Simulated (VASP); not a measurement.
# GaN (F-43m) in VASP: notebook, part 3 of 3

VASP 6.6.1. Earlier steps stand in the parts before.

## 5. Band structure, PBEsol

This run uses another cell than the first one, of 9.01 Å³/atom, 0.792 times its volume.

The input, INCAR:

```
PREC = Accurate ; ENCUT = 200
EDIFF = 1E-7 ; ISMEAR = 0
SIGMA = 0.02 ; LREAL = F
LASPH = T ; NELM = 80
ALGO = Fast ; ISIF = 2
LWAVE = F ; LCHARG = F
GGA = PS
```

The input, KPOINTS:

```
Automatic mesh
0
Gamma
  9 9 9
```

The input, POSCAR:

```
GaN                                     
1.0
   -0.0000000000      2.0809019224      2.0809019224
    2.0809019224      0.0000000000      2.0809019224
    2.0809019224      2.0809019224     -0.0000000000
  Ga              N             
     1     1
Direct
     1.0000000000000000    0.0000000000000000    0.0000000000000000
     0.7500000000000000    0.7500000000000000    0.7500000000000000
```

The input, KPOINTS_OPT:

```
path GXWKGLUWLK,UX
20
line-mode
reciprocal
 0.0000000000  0.0000000000  0.0000000000  G
 0.5000000000  0.0000000000  0.5000000000  X

 0.5000000000  0.0000000000  0.5000000000  X
 0.5000000000  0.2500000000  0.7500000000  W

 0.5000000000  0.2500000000  0.7500000000  W
 0.3750000000  0.3750000000  0.7500000000  K

 0.3750000000  0.3750000000  0.7500000000  K
 0.0000000000  0.0000000000  0.0000000000  G

 0.0000000000  0.0000000000  0.0000000000  G
 0.5000000000  0.5000000000  0.5000000000  L

 0.5000000000  0.5000000000  0.5000000000  L
 0.6250000000  0.2500000000  0.6250000000  U

 0.6250000000  0.2500000000  0.6250000000  U
 0.5000000000  0.2500000000  0.7500000000  W

 0.5000000000  0.2500000000  0.7500000000  W
 0.5000000000  0.5000000000  0.5000000000  L

 0.5000000000  0.5000000000  0.5000000000  L
 0.3750000000  0.3750000000  0.7500000000  K

 0.6250000000  0.2500000000  0.6250000000  U
 0.5000000000  0.0000000000  0.5000000000  X
```

Potentials or basis: VASP PAW PBE potentials, release 64 (Ga_d, N).

Run with:

```sh
$ cat potpaw_PBE.64/Ga_d/POTCAR potpaw_PBE.64/N/POTCAR > POTCAR
$ mpirun -np 1 vasp_std > vasp.out
```

OUTCAR:

```text
PREC = Accurate
   ENCUT = 200
   EDIFF = 1E-7
   ISMEAR = 0
   LREAL = F
   LASPH = T
   NELM = 80
   ISIF = 2
   GGA = PS

 ion  position               nearest neighbor table
   1  0.000  0.000  0.000-   2 1.80   2 1.80   2 1.80   2 1.80
   2  0.750  0.750  0.750-   1 1.80   1 1.80   1 1.80   1 1.80

  LATTYP: Found a face centered cubic cell.
 ALAT       =     4.1618038448

  Lattice vectors:

 A1 = (   0.0000000000,   2.0809019224,   2.0809019224)
 A2 = (   2.0809019224,   0.0000000000,   2.0809019224)
 A3 = (   2.0809019224,   2.0809019224,   0.0000000000)

Analysis of symmetry for initial positions (statically):
=====================================================================
 Subroutine PRICEL returns:
 Original cell was already a primitive cell.

 Routine SETGRP: Setting up the symmetry group for a
 face centered cubic supercell.

 Subroutine GETGRP returns: Found 24 space group operations
 (whereof 24 operations were pure point group operations)
 out of a pool of 48 trial point group operations.

The static configuration has the point symmetry T_d .

Analysis of symmetry for dynamics (positions and initial velocities):
[... 179 lines left out ...]
      9       8.4694      2.00000
     10      10.8407      0.00000
     11      19.9158      0.00000
     12      19.9158      0.00000
     13      19.9158      0.00000
[... 354 lines left out ...]
  band No.  band energies     occupation
      1      -8.7069      2.00000
      2      -6.0281      2.00000
      3      -5.5209      2.00000
      4      -5.5209      2.00000
      5      -5.3388      2.00000
      6      -4.1991      2.00000
      7       1.2529      2.00000
      8       4.5912      2.00000
      9       4.5913      2.00000
     10      11.4637      0.00000
     11      16.0587      0.00000
     12      22.5617      0.00000
     13      25.0448      0.00000

 [... further k-points ...]

------------------------ aborting loop because EDIFF is reached ----------------------------------------

  FORCE on cell =-STRESS in cart. coord.  units (eV):
  Direction    XX          YY          ZZ          XY          YZ          ZX
  --------------------------------------------------------------------------------------
  -------------------------------------------------------------------------------------
  Total       -9.0665904     -9.0665904     -9.0665904      0.0000000     -0.0000000     -0.0000000
  in kB     -806.0644186   -806.0644186   -806.0644186      0.0000000     -0.0000000     -0.0000000
  external PRESSURE =    -806.0644186 kB  Pullay stress =       0.0000000 kB

 VOLUME and BASIS-vectors are now :
 -----------------------------------------------------------------------------
  energy-cutoff  :      200.00
  volume of cell :       18.02
      direct lattice vectors                 reciprocal lattice vectors
     0.000000000  2.080901922  2.080901922    -0.240280426  0.240280426  0.240280426
     2.080901922  0.000000000  2.080901922     0.240280426 -0.240280426  0.240280426
     2.080901922  2.080901922  0.000000000     0.240280426  0.240280426 -0.240280426

 POSITION                                       TOTAL-FORCE (eV/Angst)
 -----------------------------------------------------------------------------------
      0.00000      0.00000      0.00000        -0.000000     -0.000000      0.000000
      3.12135      3.12135      3.12135         0.000000      0.000000     -0.000000
 -----------------------------------------------------------------------------------
    total drift:                                0.000022      0.000022      0.000025

  FREE ENERGIE OF THE ION-ELECTRON SYSTEM (eV)
  ---------------------------------------------------
  free  energy   TOTEN  =       -11.9660937859 eV

  energy  without entropy=      -11.9660937859  energy(sigma->0) =      -11.96609379
```

stdout:

```text
POSCAR found type information on POSCAR GaN
 POSCAR found :  2 types and       2 ions
 scaLAPACK will be used
 -----------------------------------------------------------------------------
|                                                                             |
|                                                                             |
|     You enforced a specific xc type in the INCAR file but a different       |
|     I HOPE YOU KNOW WHAT YOU ARE DOING!                                     |
|                                                                             |
 -----------------------------------------------------------------------------

 LDA part: xc-table for (Slater+PW92), standard interpolation
 POSCAR, INCAR and KPOINTS ok, starting setup
 FFT: planning ... GRIDC
 FFT: planning ... GRID_SOFT
 FFT: planning ... GRID
 WAVECAR not read
 entering main loop
 Start KPOINTS_OPT (optional k-point list driver)
k-point batch [1-35\200]
k-point batch [36-70\200]
k-point batch [71-105\200]
k-point batch [106-140\200]
k-point batch [141-175\200]
k-point batch [176-200\200]
```

It took 5.8 s on 1 thread of AMD EPYC 9R45 (Zen 5), shared host; peak memory 0.08 GiB.

The run converged, but a check on its numbers failed (symmetry, net force, bounds or a known fault of this set-up), so they aren't taken as properties of the crystal.

Caveat: the cutoff lies under the usual one of these potentials, so the numbers hold a large basis-set error; the pressure on the cell as given is tens of GPa; the PAW data sets were made with another functional, which shifts forces and pressure a little.

## 6. Band structure, LDA

This run uses another cell than the first one, of 10.39 Å³/atom, 0.914 times its volume.

The input, INCAR:

```
PREC = Accurate
ENCUT = 300
EDIFF = 1E-6
ISMEAR = 0
SIGMA = 0.02
LREAL = F
LASPH = T
NELM = 80
ALGO = Normal
ISIF = 2
LWAVE = F
LCHARG = F
NBANDS = 16
```

The input, KPOINTS:

```
Automatic mesh
0
Gamma
  5 5 5
```

The input, POSCAR:

```
GaN                                     
1.0
    0.0000000000      2.1821516594      2.1821516594
    2.1821516594     -0.0000000000      2.1821516594
    2.1821516594      2.1821516594      0.0000000000
  Ga              N             
     1     1
Direct
     0.0000000000000000    0.0000000000000000    0.0000000000000000
     0.7500000000000000    0.7500000000000000    0.7500000000000000
```

KPOINTS_OPT is that of step 5.

Potentials or basis: VASP PAW LDA potentials, release 64 (Ga_d, N).

Run with:

```sh
$ cat potpaw_LDA.64/Ga_d/POTCAR potpaw_LDA.64/N/POTCAR > POTCAR
$ mpirun -np 1 vasp_std > vasp.out
```

Wall time 14 s (1 thread of AMD EPYC 7R13 (Zen 3), shared host); peak memory 0.08 GiB.

The run converged, but a check on its numbers failed (symmetry, net force, bounds or a known fault of this set-up), so they aren't taken as properties of the crystal.

Caveat: the k mesh is coarse (spacing up to 0.50 Å⁻¹), so the values aren't converged; the cutoff lies under the usual one of these potentials, so the numbers hold a large basis-set error.

## 7. The runs side by side

```csv
level,cell,k mesh,mesh quality,gap on the mesh (eV)
PBEsol,"F-43m, 11.37 Å³/atom",3 × 3 × 3,coarse,1.65
r2SCAN,"F-43m, 11.44 Å³/atom",9 × 9 × 9,not flagged,2.12
PBE,"F-43m, 11.76 Å³/atom",9 × 9 × 9,not flagged,1.55
```

Alike in all rows: task band structure; potentials or basis VASP PAW PBE potentials, release 64 (Ga_d, N); no spin polarisation; cutoff (eV) 520; smearing gaussian 0.02 eV.

Caveats: some runs use coarse meshes; the PAW data sets were made with another functional, which shifts forces and pressure a little (some runs).

Absolute energies hang on the potentials; compare differences alone.

## 8. How close it comes

Step 3. Against the measured gap of GaN, 3.299 eV (direct; 0 K; a printed reference work, textbook), the calculated 2.12 eV is off by -1.18 eV. Spin-orbit coupling on Ga is left out. The value is that of r2SCAN, without temperature or zero-point motion. The cell is a database's relaxed one, not the measured one, which moves gaps too.

Step 4. Against the measured gap of GaN, 3.299 eV (direct; 0 K; a printed reference work, textbook), the calculated 1.55 eV is off by -1.75 eV. So large a miss can be the level of theory's own, or it may mean another phase, state or a wrong row. Spin-orbit coupling on Ga is left out. The value is that of PBE, without temperature or zero-point motion. Semilocal functionals fall short of measured gaps as a rule. The cell is a database's relaxed one, not the measured one, which moves gaps too.
